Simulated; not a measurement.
**Migration of Cu in BP**

Method: DFT PBE, scalar-relativistic, plane waves, PAW. (420 eV cutoff, 2×2×2 k-mesh, shifted by half a step, Gaussian smearing of 0.02 eV, no spin polarisation)

Host crystal, relaxed:

```cif
data_structure
_symmetry_space_group_name_H-M 'P 1'
_symmetry_Int_Tables_number 1
_cell_length_a 3.1997
_cell_length_b 3.1997
_cell_length_c 5.3056
_cell_angle_alpha 90.000
_cell_angle_beta 90.000
_cell_angle_gamma 120.000
_cell_volume 47.04
loop_
_atom_site_label
_atom_site_type_symbol
_atom_site_fract_x
_atom_site_fract_y
_atom_site_fract_z
_atom_site_occupancy
B1 B 0.66667 0.33333 0.50038 1
B2 B 0.33333 0.66667 0.00038 1
P1 P 0.66667 0.33333 0.87462 1
P2 P 0.33333 0.66667 0.37462 1
```

In a supercell of 32 host sites, interstitial Cu hops to an equivalent place, moving 2.65 Å between the relaxed ends. Climbing-image nudged elastic band at fixed cell with images 0 (start) to 6 (end), the path measured over all atoms, converged to 0.05 eV/Å; the order of the saddle wasn't checked, and the small cell leaves errors of about a tenth of an eV.

Supercell rows in host cell vectors: -1 1 -1; 1 -1 -1; -2 -2 1. Cu was set at (0.000, 0.000, 0.167) of the host cell.

At the relaxed start Cu has 3 B at 2.06 Å, 1 P at 2.30 Å, 2 P at 2.31 Å, 1 P at 2.39 Å, 2 P at 2.40 Å.

A cell with an odd number of electrons and no spin polarisation is a metal by construction and may be lower with spin.

(1) What barrier does the band give, and what surrounds the atom at the top?

## Answers

(1) 0.87 eV at image 3, where Cu has 2 B at 2.03 Å, 1 B at 2.04 Å, 2 P at 2.07 Å, 1 P at 2.08 Å.

Cost: 1 run of about 9 core-minutes, on Intel Xeon (Skylake/Cascade Lake) (shared hosts).